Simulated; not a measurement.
Runs of the program on K2Se. It takes space group Fm-3m (No. 225, cubic). Conventional cell: a = 7.676 Å, b = 7.676 Å, c = 7.676 Å, α = 90.00°, β = 90.00°, γ = 90.00°. Se (site symmetry m-3m) is surrounded by 8 K at 3.32 Å. K (site symmetry -43m) has 4 Se at 3.32 Å as nearest neighbours.

| potentials or basis | spin | k mesh | cutoff (eV) | basis error allowed | gap on the mesh (eV) | pressure (GPa) |
| --- | --- | --- | --- | --- | --- | --- |
| all-electron PAW datasets made for the crystal | off | 6 × 6 × 6 | 200 | - | 2.06 | -0.4 |
| all-electron LAPW, relativistic spinors | SOC, no magnetisation | 4 × 4 × 4 | 115 | 0.002 eV/atom | 1.96 | -0.4 |
| all-electron LAPW, scalar-relativistic | off | 6 × 6 × 6 | 115 | 0.002 eV/atom | 2.06 | -0.4 |
| all-electron LAPW, scalar-relativistic | off | 4 × 4 × 4 | 115 | 0.002 eV/atom | 2.06 | -0.4 |
| all-electron LAPW, non-relativistic | off | 6 × 6 × 6 | 115 | 0.002 eV/atom | (a) | -0.3 |

Alike in all rows: task band structure; level PBEsol; cell as given; smearing fermi-dirac 0.05 eV.

Q: Estimate the missing entries.

A: (a) 2.22.

Caveats: relativity is left out, which matters for the heavier elements (some runs).

A k mesh can miss the band edges, and rows without SOC leave out spin-orbit coupling on Se.

The runs don't all hold the same shells in valence.

Wall times with 3 atoms in the input: PBEsol band structure (4 runs), 1.7 to 5.3 s each; PBEsol band structure with spin-orbit coupling, 9.7 s. They ran on 2 threads of AMD EPYC 9R45 (Zen 5) or Intel Xeon 6975P-C (Granite Rapids). This isn't a like-for-like benchmark. The hosts were shared with other jobs. The program was a development build.
